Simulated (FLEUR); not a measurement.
# PdPt (R-3m) in FLEUR: a series of runs

The runs below take PdPt through band structure, equation of state, with LDA.

Everything below comes from runs of FLEUR MaX-R8.1 (later development tree). Logs are shortened: lines on timing, memory, paths and dates and some standing lists are left out, and cuts for length are marked.

### 1 The crystal as given

It takes space group R-3m (No. 166, trigonal). Conventional cell: a = 2.767 Å, b = 2.767 Å, c = 13.681 Å, α = 90.00°, β = 90.00°, γ = 120.00°. Pt (site symmetry -3m) is surrounded by 6 Pt at 2.77 Å and 6 Pd at 2.78 Å. Pd (site symmetry -3m) is surrounded by 6 Pd at 2.77 Å and 6 Pt at 2.78 Å.

The cell comes from a database or a generator and needn't be the stable form of this composition.

### 2 Band structure, LDA

Contents of inp.xml:

```xml
<?xml version="1.0" encoding="UTF-8" standalone="no"?>
<fleurInput fleurInputVersion="0.39">
   <comment>
      PdPt                                                                                                
   </comment>
   <calculationSetup>
      <cutoffs Kmax="4.1" Gmax="12.7" GmaxXC="12.7" numbands="0"/>
      <scfLoop itmax="60" minDistance="0.00001" maxIterBroyd="15" imix="Anderson" alpha="0.05" precondParam="0.0" spinf="2.0" sdNocoIR="T"/>
      <coreElectrons ctail="T" frcor="F" kcrel="0" coretail_lmax="0"/>
      <xcFunctional name="vwn" relativisticCorrections="F"/>
      <magnetism jspins="1"/>
      <soc l_soc="F" theta="0.0" phi="0.0" spav="F"/>
      <expertModes spex="0" secvar="F"/>
      <geometryOptimization l_f="F" forcealpha="1.0" forcemix="BFGS" epsdisp="0.00001" epsforce="0.00001"/>
      <ldaU l_linMix="F" mixParam="0.05" spinf="1.0"/>
   </calculationSetup>
   <cell>
      <bzIntegration valenceElectrons="36.0" mode="hist" fermiSmearingEnergy="0.00183747">
         <kPointListSelection listName="default-1"/>
         <!-- k-points included here -->
         <xi:include xmlns:xi="http://www.w3.org/2001/XInclude" href="kpts.xml"> </xi:include>
      </bzIntegration>
      <!-- symmetry operations included here -->
      <xi:include xmlns:xi="http://www.w3.org/2001/XInclude" href="sym.xml"> </xi:include>
      <bulkLattice scale="1.0">
         <bravaisMatrix>
[... 33 lines left out ...]
         </electronConfig>
         <energyParameters s="5" p="5" d="4" f="4"/>
         <lo type="SCLO" l="0" n="4" eDeriv="0"/>
         <lo type="SCLO" l="1" n="4" eDeriv="0"/>
         <lo type="SCLO" l="1" n="4" eDeriv="1"/>
         <lo type="SCLO" l="2" n="4" eDeriv="2"/>
         <lo type="SCLO" l="3" n="4" eDeriv="2"/>
      </species>
   </atomSpecies>
   <atomGroups>
      <atomGroup species="Platinum (Pt)">
         <relPos label="                   1">1.000/2.000 1.000/2.000 1.000/2.000</relPos>
         <force calculate="T" relaxXYZ="TTT"/>
      </atomGroup>
      <atomGroup species="Palladium (Pd)">
         <relPos label="                   2">.0000000000 .0000000000 .0000000000</relPos>
         <force calculate="T" relaxXYZ="TTT"/>
      </atomGroup>
   </atomGroups>
   <output dos="F" band="F" slice="F">
      <checks vchk="F" cdinf="F"/>
      <bandDOS minEnergy="-.5*Htr" maxEnergy="0.5*Htr" sigma="0.015" storeEVData="T"/>
      <vacuumDOS vacdos="F" integ="F" star="F" nstars="0" locx1="0.0" locy1="0.0" locx2="0.0" locy2="0.0" nstm="0" tworkf="0.0"/>
      <unfoldingBand unfoldBand="F" supercellX="1" supercellY="1" supercellZ="1"/>
      <plotting iplot="0" polar="F">
         <plot TwoD="T" vec1="  1.0  0.0  0.0" vec2="  0.0  1.0  0.0" vec3="  0.0  0.0  1.0" zero="  0.0  0.0  0.0" file="plot"/>
      </plotting>
      <chargeDensitySlicing numkpt="0" minEigenval="0.0" maxEigenval="0.0" nnne="0" pallst="F"/>
      <specialOutput eonly="F"/>
      <moessbauerParams electricFieldGradient="T" isomerShift="T" coreHyperfine="T" valenceHyperfine="T"/>
      <magneticCircularDichroism mcd="F" energyLo="-10.0" energyUp="0.0"/>
   </output>
  <!-- We include the file relax.xml here to enable relaxations (see documentation) -->
  <xi:include xmlns:xi="http://www.w3.org/2001/XInclude" href="relax.xml"> <xi:fallback/> </xi:include>
</fleurInput>
```

Contents of crystal.txt:

```
PdPt
&input cartesian=F /
1.3834012978  0.7987071117  4.5603668681
-1.3834012978  0.7987071117  4.5603668681
0.0000000000  -1.5974142234  4.5603668681
1.8897261246
1.0 1.0 1.0

2
78 0.5000000000  0.5000000000  0.5000000000
46 0.0000000000  0.0000000000  0.0000000000

&kpt div1=11 div2=11 div3=11 gamma=T /
```

Contents of inp.xml (bands):

```
<?xml version="1.0" encoding="UTF-8" standalone="no"?>
<fleurInput fleurInputVersion="0.39">
   <comment>
      PdPt                                                                                                
   </comment>
   <calculationSetup>
      <cutoffs Kmax="4.1" Gmax="12.7" GmaxXC="12.7" numbands="0"/>
      <scfLoop itmax="60" minDistance="0.00001" maxIterBroyd="15" imix="Anderson" alpha="0.05" precondParam="0.0" spinf="2.0" sdNocoIR="T"/>
      <coreElectrons ctail="T" frcor="F" kcrel="0" coretail_lmax="0"/>
      <xcFunctional name="vwn" relativisticCorrections="F"/>
      <magnetism jspins="1"/>
      <soc l_soc="F" theta="0.0" phi="0.0" spav="F"/>
      <expertModes spex="0" secvar="F"/>
      <geometryOptimization l_f="F" forcealpha="1.0" forcemix="BFGS" epsdisp="0.00001" epsforce="0.00001"/>
      <ldaU l_linMix="F" mixParam="0.05" spinf="1.0"/>
   </calculationSetup>
   <cell>
      <bzIntegration valenceElectrons="36.0" mode="hist" fermiSmearingEnergy="0.00183747">
         <kPointListSelection listName="path-1"/>
         <!-- k-points included here -->
         <xi:include xmlns:xi="http://www.w3.org/2001/XInclude" href="kpts.xml"> </xi:include>
      </bzIntegration>
      <!-- symmetry operations included here -->
      <xi:include xmlns:xi="http://www.w3.org/2001/XInclude" href="sym.xml"> </xi:include>
      <bulkLattice scale="1.0">
[... 34 lines left out ...]
         </electronConfig>
         <energyParameters s="5" p="5" d="4" f="4"/>
         <lo type="SCLO" l="0" n="4" eDeriv="0"/>
         <lo type="SCLO" l="1" n="4" eDeriv="0"/>
         <lo type="SCLO" l="1" n="4" eDeriv="1"/>
         <lo type="SCLO" l="2" n="4" eDeriv="2"/>
         <lo type="SCLO" l="3" n="4" eDeriv="2"/>
      </species>
   </atomSpecies>
   <atomGroups>
      <atomGroup species="Platinum (Pt)">
         <relPos label="                   1">1.000/2.000 1.000/2.000 1.000/2.000</relPos>
         <force calculate="T" relaxXYZ="TTT"/>
      </atomGroup>
      <atomGroup species="Palladium (Pd)">
         <relPos label="                   2">.0000000000 .0000000000 .0000000000</relPos>
         <force calculate="T" relaxXYZ="TTT"/>
      </atomGroup>
   </atomGroups>
   <output dos="F" band="T" slice="F">
      <checks vchk="F" cdinf="F"/>
      <bandDOS minEnergy="-.5*Htr" maxEnergy="0.5*Htr" sigma="0.015" storeEVData="T"/>
      <vacuumDOS vacdos="F" integ="F" star="F" nstars="0" locx1="0.0" locy1="0.0" locx2="0.0" locy2="0.0" nstm="0" tworkf="0.0"/>
      <unfoldingBand unfoldBand="F" supercellX="1" supercellY="1" supercellZ="1"/>
      <plotting iplot="0" polar="F">
         <plot TwoD="T" vec1="  1.0  0.0  0.0" vec2="  0.0  1.0  0.0" vec3="  0.0  0.0  1.0" zero="  0.0  0.0  0.0" file="plot"/>
      </plotting>
      <chargeDensitySlicing numkpt="0" minEigenval="0.0" maxEigenval="0.0" nnne="0" pallst="F"/>
      <specialOutput eonly="F"/>
      <moessbauerParams electricFieldGradient="T" isomerShift="T" coreHyperfine="T" valenceHyperfine="T"/>
      <magneticCircularDichroism mcd="F" energyLo="-10.0" energyUp="0.0"/>
   </output>
  <!-- We include the file relax.xml here to enable relaxations (see documentation) -->
  <xi:include xmlns:xi="http://www.w3.org/2001/XInclude" href="relax.xml"> <xi:fallback/> </xi:include>
</fleurInput>
```

Potentials or basis: all-electron, FLAPW.

Launch:

```console
inpgen -f crystal.txt -profile fastHighL
# inp.xml edited to the form shown
fleur_MPI
fleur_MPI   # second run, on inp.xml (bands)
```

The program printed:

```text
Welcome to FLEUR        (www.flapw.de)
      MaX-Release 8.1          (www.max-centre.eu)

 ========== k-point set info ==========
 Selected k-point list: default-1
 k-point list type: mesh
 11 x 11 x 11
 Number of k points: 146

 ------------Calculation Setup---------------------------
 Number of MPI-tasks      :            1
 Number of PE/node        :            1
 Number of OMP-threads    :            1
 Most efficient MPI parallelization for:
           1           2          73         146
 Additional eigenvalue parallelization possible
 Number of basis functions:          320
 Approximate size of matrices (H+S) per k-point:         0.002 GB
 --------------------------------------------------------
 Iteration:     1   Distance:      18.41718875 me/bohr^3
 Iteration:     2   Distance:      15.80400079 me/bohr^3
 Iteration:     3   Distance:      10.62109061 me/bohr^3
 Iteration:     4   Distance:       6.42471810 me/bohr^3
 Iteration:     5   Distance:       5.45035657 me/bohr^3
 Iteration:     6   Distance:       1.66440874 me/bohr^3
 Iteration:     7   Distance:       1.40428802 me/bohr^3
 Iteration:     8   Distance:       0.23096374 me/bohr^3
 Iteration:     9   Distance:       0.36101847 me/bohr^3
 Iteration:    10   Distance:       0.06883409 me/bohr^3
 Iteration:    11   Distance:       0.05378234 me/bohr^3
 Iteration:    12   Distance:       0.02021211 me/bohr^3
 Iteration:    13   Distance:       0.00330224 me/bohr^3
 Iteration:    14   Distance:       0.00215291 me/bohr^3
 Iteration:    15   Distance:       0.00037708 me/bohr^3
 Iteration:    16   Distance:       0.00033050 me/bohr^3
 Iteration:    17   Distance:       0.00013210 me/bohr^3
 Iteration:    18   Distance:       0.00010673 me/bohr^3
 Iteration:    19   Distance:       0.00002809 me/bohr^3
 Iteration:    20   Distance:       0.00000675 me/bohr^3

 ********************************************************************
 Run finished successfully
 Stop message:
   all done
 ********************************************************************
```

Wall time 2.5 min (1 thread of Arm Neoverse V1, shared host); peak memory 0.08 GiB.

Results:

```
Free energy                                           : -638891.9401 eV
Band gap along the path                               : none (metal or under the smearing width)
Valence electrons inside the program's atomic spheres : Pt 16.18; Pd 16.65 (radii Pt 2.42, Pd 2.42 bohr)
```

Levels at the corners of the path, in eV from the Fermi level:
| point | band 15 | band 16 | band 17 | band 18 | band 19 | band 20 | band 21 | band 22 |
| --- | --- | --- | --- | --- | --- | --- | --- | --- |
| Γ | -2.99 | -1.35 | -1.35 | 0.03 | 0.03 | 0.21 | 6.38 | 15.10 |
| L | -1.81 | -1.78 | -0.01 | 0.41 | 2.98 | 3.62 | 8.12 | 8.30 |
| B1 | -1.70 | -1.68 | -0.28 | -0.12 | 5.25 | 6.03 | 6.45 | 7.45 |
| B | -1.70 | -1.68 | -0.28 | -0.12 | 5.25 | 6.03 | 6.45 | 7.45 |
| Z | -2.61 | -2.61 | -1.24 | -1.24 | -1.08 | -1.08 | 13.24 | 14.07 |
| Γ | -2.99 | -1.35 | -1.35 | 0.03 | 0.03 | 0.21 | 6.38 | 15.10 |
| X | -1.84 | -1.46 | -0.45 | -0.13 | 5.05 | 5.87 | 6.91 | 8.31 |
| Q | -1.84 | -1.46 | -0.45 | -0.13 | 5.05 | 5.87 | 6.91 | 8.31 |
| F | -0.03 | 0.10 | 0.28 | 0.43 | 0.51 | 2.57 | 6.20 | 10.05 |
| P1 | -0.33 | -0.22 | -0.06 | 0.40 | 1.73 | 2.44 | 6.27 | 10.88 |
| Z | -2.61 | -2.61 | -1.24 | -1.24 | -1.08 | -1.08 | 13.24 | 14.07 |
| L | -1.81 | -1.78 | -0.01 | 0.41 | 2.98 | 3.62 | 8.12 | 8.30 |
| P | -0.33 | -0.22 | -0.06 | 0.40 | 1.73 | 2.44 | 6.27 | 10.88 |

Core levels (eV from the Fermi level):
| atom | levels |
| --- | --- |
| 1 Pt | 1s1/2 -78248.7, 2s1/2 -13734.5, 2p1/2 -13166.2, 2p3/2 -11438.8, 3s1/2 -3223.0, 3p1/2 -2967.6, 3p3/2 -2588.0, 4s1/2 -689.3, 3d3/2 -2161.9, 3d5/2 -2080.0, 4p1/2 -581.1, 4p3/2 -490.4, 4d3/2 -312.9, 4d5/2 -296.0, 4f5/2 -69.0, 4f7/2 -65.5 |
| 2 Pd | 1s1/2 -24121.0, 2s1/2 -3520.9, 2p1/2 -3267.8, 2p3/2 -3108.7, 3s1/2 -633.4, 3p1/2 -533.4, 3p3/2 -505.7, 3d3/2 -327.9, 3d5/2 -322.4 |

Caveat: spin-orbit coupling is left out, which moves the levels of the heavy elements.

### 3 Equation of state, LDA, 14.21 Å³/atom (volume scaled by 0.94)

Changes to inp.xml since step 2:

```diff
@@ -6,3 +6,3 @@
    <calculationSetup>
-      <cutoffs Kmax="4.1" Gmax="12.7" GmaxXC="12.7" numbands="0"/>
+      <cutoffs Kmax="4.17" Gmax="12.9" GmaxXC="12.9" numbands="0"/>
       <scfLoop itmax="60" minDistance="0.00001" maxIterBroyd="15" imix="Anderson" alpha="0.05" precondParam="0.0" spinf="2.0" sdNocoIR="T"/>
@@ -24,3 +24,3 @@
       <xi:include xmlns:xi="http://www.w3.org/2001/XInclude" href="sym.xml"> </xi:include>
-      <bulkLattice scale="1.0">
+      <bulkLattice scale="0.9795861087">
          <bravaisMatrix>
@@ -34,3 +34,3 @@
       <species name="Platinum (Pt)" element="Pt" atomicNumber="78">
-         <mtSphere radius="2.42" gridPoints="801" logIncrement="0.017"/>
+         <mtSphere radius="2.35" gridPoints="801" logIncrement="0.017"/>
          <atomicCutoffs lmax="10" lnonsphr="10"/>
@@ -51,3 +51,3 @@
       <species name="Palladium (Pd)" element="Pd" atomicNumber="46">
-         <mtSphere radius="2.42" gridPoints="801" logIncrement="0.016"/>
+         <mtSphere radius="2.35" gridPoints="801" logIncrement="0.016"/>
          <atomicCutoffs lmax="10" lnonsphr="10"/>
```

Potentials or basis: all-electron, FLAPW.

Launch:

```console
inpgen -f crystal.txt -profile fastHighL
# inp.xml edited to the form shown
fleur_MPI
```

Wall time 2.3 min (1 thread of Arm Neoverse V1, shared host); peak memory 0.1 GiB.

The run converged. Its results:

```
Free energy                                           : -638891.9825 eV
Band gap on the k mesh                                : none (metal or under the smearing width)
Valence electrons inside the program's atomic spheres : Pt 16.00; Pd 16.51 (radii Pt 2.35, Pd 2.35 bohr)
```

### 4 Equation of state, LDA, 14.51 Å³/atom (volume scaled by 0.96)

Changes to inp.xml since step 3:

```diff
@@ -24,3 +24,3 @@
       <xi:include xmlns:xi="http://www.w3.org/2001/XInclude" href="sym.xml"> </xi:include>
-      <bulkLattice scale="0.9795861087">
+      <bulkLattice scale="0.9864848297">
          <bravaisMatrix>
```

Launch:

```console
inpgen -f crystal.txt -profile fastHighL
# inp.xml edited to the form shown
fleur_MPI
```

Wall time 2.4 min (1 thread of Arm Neoverse V1, shared host); peak memory 0.11 GiB.

Results (log left out):

| Quantity | Value |
| --- | --- |
| Free energy | -638891.9863 eV |
| Band gap on the k mesh | none (metal or under the smearing width) |
| Valence electrons inside the program's atomic spheres | Pt 15.97; Pd 16.48 (radii Pt 2.35, Pd 2.35 bohr) |

### 5 Equation of state, LDA, 15.12 Å³/atom

Changes to inp.xml since step 4:

```diff
@@ -24,3 +24,3 @@
       <xi:include xmlns:xi="http://www.w3.org/2001/XInclude" href="sym.xml"> </xi:include>
-      <bulkLattice scale="0.9864848297">
+      <bulkLattice scale="1.0000000000">
          <bravaisMatrix>
```

Launch:

```console
inpgen -f crystal.txt -profile fastHighL
# inp.xml edited to the form shown
fleur_MPI
```

Run time: 2.5 min. Hardware: 1 thread of Arm Neoverse V1, shared host; peak memory 0.11 GiB.

Results (log left out):

```yaml
Free_energy: -638891.9348 eV
Band_gap_on_the_k_mesh: none (metal or under the smearing width)
Valence_electrons_inside_the_program's_atomic_spheres: Pt 15.92; Pd 16.43 (radii Pt 2.35, Pd 2.35 bohr)
```

### 6 Equation of state, LDA, 15.72 Å³/atom (volume scaled by 1.04)

Changes to inp.xml since step 5:

```diff
@@ -24,3 +24,3 @@
       <xi:include xmlns:xi="http://www.w3.org/2001/XInclude" href="sym.xml"> </xi:include>
-      <bulkLattice scale="1.0000000000">
+      <bulkLattice scale="1.0131594038">
          <bravaisMatrix>
```

Potentials or basis: all-electron, FLAPW.

Launch:

```console
inpgen -f crystal.txt -profile fastHighL
# inp.xml edited to the form shown
fleur_MPI
```

Wall time 2.6 min (1 thread of Arm Neoverse V1, shared host); peak memory 0.11 GiB.

Results (log left out):

```yaml
Free_energy: -638891.8206 eV
Band_gap_on_the_k_mesh: none (metal or under the smearing width)
Valence_electrons_inside_the_program's_atomic_spheres: Pt 15.87; Pd 16.38 (radii Pt 2.35, Pd 2.35 bohr)
```

### 7 Equation of state, LDA, 16.02 Å³/atom (volume scaled by 1.06)

Changes to inp.xml since step 6:

```diff
@@ -24,3 +24,3 @@
       <xi:include xmlns:xi="http://www.w3.org/2001/XInclude" href="sym.xml"> </xi:include>
-      <bulkLattice scale="1.0131594038">
+      <bulkLattice scale="1.0196128224">
          <bravaisMatrix>
```

Launch:

```console
inpgen -f crystal.txt -profile fastHighL
# inp.xml edited to the form shown
fleur_MPI
```

Wall time 2.7 min (1 thread of Arm Neoverse V1, shared host); peak memory 0.11 GiB.

The run converged. Its results:

```
Free energy                                           : -638891.7449 eV
Band gap on the k mesh                                : none (metal or under the smearing width)
Valence electrons inside the program's atomic spheres : Pt 15.85; Pd 16.36 (radii Pt 2.35, Pd 2.35 bohr)
```

### 8 Equation of state, LDA

No new run: the results of the series are fitted here.

Results:

- Equilibrium volume: 14.41 Å³/atom
- Bulk modulus at fixed shape and positions: 271 GPa
- Pressure derivative of the bulk modulus: 5.5 (rough: it moves with the points fitted)

Energy against volume, from the lowest point:
```csv
volume (Å³/atom),energy (meV/atom)
14.210,1.87
14.512,0.00
15.117,25.74
15.721,82.85
16.024,120.68
```

Caveat: the cell was scaled at fixed shape and fractional positions, which overstates the stiffness of a crystal with free parameters, most of all of layers and chains. Spin-orbit coupling is left out, which matters for the levels of Pt.
